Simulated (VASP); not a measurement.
The system is Sb2O3.

```xyz
20
Lattice="0.0000 5.5759 5.5759 5.5759 0.0000 5.5759 5.5759 5.5759 0.0000" Properties=species:S:1:pos:R:3 pbc="T T T"
Sb    9.8724    9.8724    9.8724
Sb    4.0674    7.0845    7.0845
Sb    6.8554    6.8554    9.8724
Sb    7.0845    4.0674    7.0845
Sb    9.8724    6.8554    6.8554
Sb    4.0674    4.0674    4.0674
Sb    6.8554    9.8724    6.8554
Sb    7.0845    7.0845    4.0674
O     2.0770    5.5759    5.5759
O     2.7880    4.8650    2.7880
O     9.0749    5.5759    5.5759
O     2.7880    0.7109    2.7880
O     5.5759    2.0770    5.5759
O     2.7880    2.7880    4.8650
O     5.5759    9.0749    5.5759
O     2.7880    2.7880    0.7109
O     0.7109    2.7880    2.7880
O     5.5759    5.5759    2.0770
O     4.8650    2.7880    2.7880
O     5.5759    5.5759    9.0749
```

Measurements of this composition are mostly on another form, of space group No. 56.

- Program: VASP 6.6.1
- Task: relaxation of cell and atoms
- Functional: PBE
- Dispersion: D3(BJ)
- Potentials or basis: VASP PAW PBE potentials, release 64 (Sb, O)
- Cutoff: 600 eV
- k mesh: 4 × 4 × 4
- Occupations: gaussian, width 0.03 eV
- Spin: no spin polarisation

At the start: pressure 4.0 GPa; volume 17.34 Å³/atom.

**Question.** How do energy, volume and symmetry change on relaxing?

**Answer.** Over 12 steps the energy falls by 13.3 meV/atom and the volume is 16.83 Å³/atom (-2.9 %); space group Fd-3m (No. 227, to 0.05 Å).

Step by step:
| step | energy change (eV) | largest force (eV/Å) | pressure (GPa) | volume (Å³) |
| --- | --- | --- | --- | --- |
| 1 | 0.0000 | 0.9625 | 3.97 | 346.73 |
| 2 | 0.3839 | 1.6342 | -7.08 | 368.76 |
| 3 | -0.1720 | 0.2363 | -0.44 | 354.24 |
| 4 | -0.1721 | 0.2404 | -0.36 | 354.09 |
| 5 | -0.1990 | 0.1418 | -0.36 | 353.04 |
| 6 | -0.2139 | 0.2304 | -0.36 | 350.88 |
| 7 | -0.2153 | 0.1899 | -0.36 | 351.36 |
| 8 | -0.2340 | 0.1195 | -0.46 | 348.35 |
| 9 | -0.2619 | 0.0806 | -0.64 | 339.45 |
| 10 | -0.2444 | 0.3183 | 1.63 | 331.91 |
| 11 | -0.2659 | 0.0381 | 0.01 | 337.16 |
| 12 | -0.2664 | 0.0076 | 0.00 | 336.56 |

Final structure:
```yaml
crystal:
  lattice:
    - [0.00000, 5.52092, 5.52092]
    - [5.52092, 0.00000, 5.52092]
    - [5.52092, 5.52092, 0.00000]
  atoms:
    - { symbol: Sb, position: [0.88207, 0.88207, 0.88207] }
    - { symbol: Sb, position: [0.89620, 0.36793, 0.36793] }
    - { symbol: Sb, position: [0.88207, 0.88207, 0.35380] }
    - { symbol: Sb, position: [0.36793, 0.89620, 0.36793] }
    - { symbol: Sb, position: [0.35380, 0.88207, 0.88207] }
    - { symbol: Sb, position: [0.36793, 0.36793, 0.36793] }
    - { symbol: Sb, position: [0.88207, 0.35380, 0.88207] }
    - { symbol: Sb, position: [0.36793, 0.36793, 0.89620] }
    - { symbol: O, position: [0.80831, 0.19169, 0.19169] }
    - { symbol: O, position: [0.44169, 0.05831, 0.44169] }
    - { symbol: O, position: [0.19169, 0.80831, 0.80831] }
    - { symbol: O, position: [0.05831, 0.44169, 0.05831] }
    - { symbol: O, position: [0.19169, 0.80831, 0.19169] }
    - { symbol: O, position: [0.44169, 0.44169, 0.05831] }
    - { symbol: O, position: [0.80831, 0.19169, 0.80831] }
    - { symbol: O, position: [0.05831, 0.05831, 0.44169] }
    - { symbol: O, position: [0.44169, 0.05831, 0.05831] }
    - { symbol: O, position: [0.19169, 0.19169, 0.80831] }
    - { symbol: O, position: [0.05831, 0.44169, 0.44169] }
    - { symbol: O, position: [0.80831, 0.80831, 0.19169] }
```

The PBE+D3(BJ) cell relaxation behind this (20 atoms in its input) took 11 min on 4 MPI ranks of Intel Xeon Platinum 8559C (Emerald Rapids). Command: `mpirun -np 4 vasp_std > vasp.out`. The host was shared, so the time is rough.
